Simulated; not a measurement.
YNiC2:

```xyz
4
Lattice="3.6105 0.0000 0.0000 0.0000 2.2428 2.9912 0.0000 -2.2428 2.9912" Properties=species:S:1:pos:R:3 pbc="T T T"
Y     0.0000    0.0000    0.0188
Ni    1.8053    0.0000    3.6698
C     1.8053   -0.6846    1.8140
C     1.8053    0.6846    1.8140
```

The cell is a database's computed one.

Base run:

```yaml
Program: an electronic-structure code
Functional: PBEsol
Potentials_or_basis: built-in PAW
Cutoff: "420 eV (not typed: the program's choice for these potentials)"
k_mesh: 6 × 6 × 6
Occupations: fermi-dirac, width 0.05 eV
Spin: collinear spin, ferromagnetic start
Starting_moments: "[0.0, 1.0, 0.0, 0.0] μB"
Fixed_moment: 1 μB
```

Its results: pressure -2.5 GPa; site moments Y +0.15; Ni +0.34; C +0.03 μB; largest force 0.279 eV/Å.

**Question.** The run is repeated on the same cell with these changes: fixed moment from 1 μB to 0.8 μB; moments at the start from [0.0, 1.0, 0.0, 0.0] to [0.0, 0.8, 0.0, 0.0]. What comes out?

**Answer.** Pressure -3.0 GPa; site moments Y +0.13; Ni +0.26; C +0.03 μB; largest force 0.238 eV/Å.

Caveats: the total moment is fixed, so each spin has its own Fermi level; the PAW data sets come from PBE, with cores solved anew for the run's functional, which leaves a small shift of forces and pressure; the thresholds are loose for stress.

Cost: of two timed runs behind this (PBEsol single point; inputs of 4 atoms), the shorter needed 5.8 s of wall time and the longer 7.3 s, on 2 threads of Intel Xeon Platinum 8375C (Ice Lake). Launch command: `dft run input.yaml --threads 2 --pin off --max-ram 5632MiB --backend cpu --events-out ev --progress --plain --runs-dir out`. The hosts were shared with other jobs. The program was a development build.
